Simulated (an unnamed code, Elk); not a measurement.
**Core levels against volume in AlAs**

```
CELL_PARAMETERS angstrom
0.00000 2.83040 2.83040
2.83040 0.00000 2.83040
2.83040 2.83040 0.00000
ATOMIC_POSITIONS crystal
Al 0.00000 0.00000 0.00000
As 0.75000 0.75000 0.75000
```

Atom numbers follow the list: Al1, As2.

The conventional cell has a = 5.661 Å, b = 5.661 Å, c = 5.661 Å, α = 90.00°, β = 90.00°, γ = 90.00°. Al (atom 1) has 4 As at 2.45 Å as nearest neighbours. As (atom 2) is surrounded by 4 Al at 2.45 Å.

The cell is COD entry 1540257, as deposited and not checked against the literature; nothing was relaxed.

Method: DFT, PBE, all-electron APW+lo, Dirac cores, scalar-relativistic bands (Elk 11.2.3 with local patches).

The runs use a Γ-centred 9×9×9 k mesh, Fermi–Dirac smearing of 0.0544 eV, R·Kmax = 8 on the mean sphere radius, lmax = 10, no spin polarisation; local orbitals for empty d or f shells were added to the species files; the unnamed code's LAPW agrees with Elk's plain run of this crystal within 0.15 eV in the gap (where the two part, Elk's levels and gaps are left out).

The cell is scaled evenly. Fractional coordinates are held (clamped ions).

Sphere radii are held at Al 2.03, As 2.22 bohr; cores are solved by the Dirac equation on point nuclei.

Only quantities that a quadratic follows smoothly over the whole series are listed; rougher ones are left out.

```csv
ln(V/Vcell),Al 2s below the valence top (eV),As 3p3/2 below the valence top (eV)
-0.0619,102.763,125.707
-0.0408,102.798,125.706
-0.0202,102.833,125.707
-0.0101,102.850,125.708
0.0000,102.867,125.710
0.0100,102.885,125.711
0.0392,102.937,125.717
0.0583,102.972,125.722
```

**Question.** Fit the series: how does the valence top move against each core level?

**Answer.** Least-squares fits y = p0 + p1 x + p2 x² to the rows give Al 2s below the valence top (eV): p1 = 1.74, p2 = 0.89; As 3p3/2 below the valence top (eV): p1 = 0.134, p2 = 1.5. Were the core levels fixed on an absolute scale, p1 would be the deformation potential of the valence top; they shift too, and differently on each atom.

**Question.** One run, at ln(V/Vcell) = 0.0198, is withheld. Predict its row.

**Answer.** The fits give 102.902, 125.713; the run gave 102.902, 125.713.

Wall-clock times with 2 atoms in the input: unnamed code, 16 s on one thread (processor not recorded). The times give a sense of scale. Some hosts were shared, and the unnamed code was a development build.
